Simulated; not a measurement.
Crystal: SrSnP.

```
CELL_PARAMETERS angstrom
4.38119 0.00000 0.00000
0.00000 4.38119 0.00000
0.00000 0.00000 8.98224
ATOMIC_POSITIONS crystal
Sn 0.00000 0.50000 0.05263
Sn 0.50000 0.00000 0.94737
Sr 0.50000 0.00000 0.33254
Sr 0.00000 0.50000 0.66746
P 0.50000 0.00000 0.67394
P 0.00000 0.50000 0.32606
```

The cell is a database's computed one.

```yaml
Program: an electronic-structure code
Task: single point
Functional: PBE
Potentials_or_basis: built-in PAW
Cutoff: "420 eV (not typed: the program's choice for these potentials)"
k_mesh: 6 × 6 × 3
Occupations: fermi-dirac, width 0.05 eV
Spin: no spin polarisation
```

On this cell: pressure 0.6 GPa; largest force 0.224 eV/Å; band gap on the k mesh none (metal or under the smearing width).

The same run follows on a disturbed copy (atoms moved at random, drawn with an rms of 0.05 Å):

```
Sn Sr P
1.0
     4.38119    0.00000    0.00000
     0.00000    4.38119    0.00000
     0.00000    0.00000    8.98224
Sn Sr P
2 2 2
Cartesian
  0.0778 2.1805 0.4995
  2.1704 -0.0220 8.4930
  2.1963 0.0759 3.0142
  -0.0181 2.2309 5.9972
  2.1516 0.0247 6.0284
  0.0088 2.1851 2.9381
```

Problem. What does the disturbed cell give?

Solution. The energy (extrapolated to zero smearing) moves by +3.8 meV/atom; pressure 0.7 GPa; largest force 0.426 eV/Å; band gap on the k mesh none (metal or under the smearing width).

Forces on the atoms (eV/Å):
```
Sn  -0.132  0.012 -0.405
Sn   0.097  0.043  0.207
Sr   0.016 -0.284 -0.080
Sr  -0.048 -0.054  0.014
P    0.062  0.032 -0.060
P    0.004  0.251  0.325
```

Stress tensor (GPa, compression positive):
```
0.38 0.01 0.10
0.01 0.33 0.06
0.10 0.06 1.52
```

Cost: of two timed runs behind this (PBE single point; inputs of 6 atoms), the shorter needed 3 s of wall time and the longer 11 s, on 2 threads of Intel Xeon Platinum 8581C (Emerald Rapids). Launch command: `dft run input.yaml --threads 2 --pin off --max-ram 5120MiB --backend cpu --events-out ev --progress --plain --runs-dir out`. The hosts were shared, and the program was a development build.
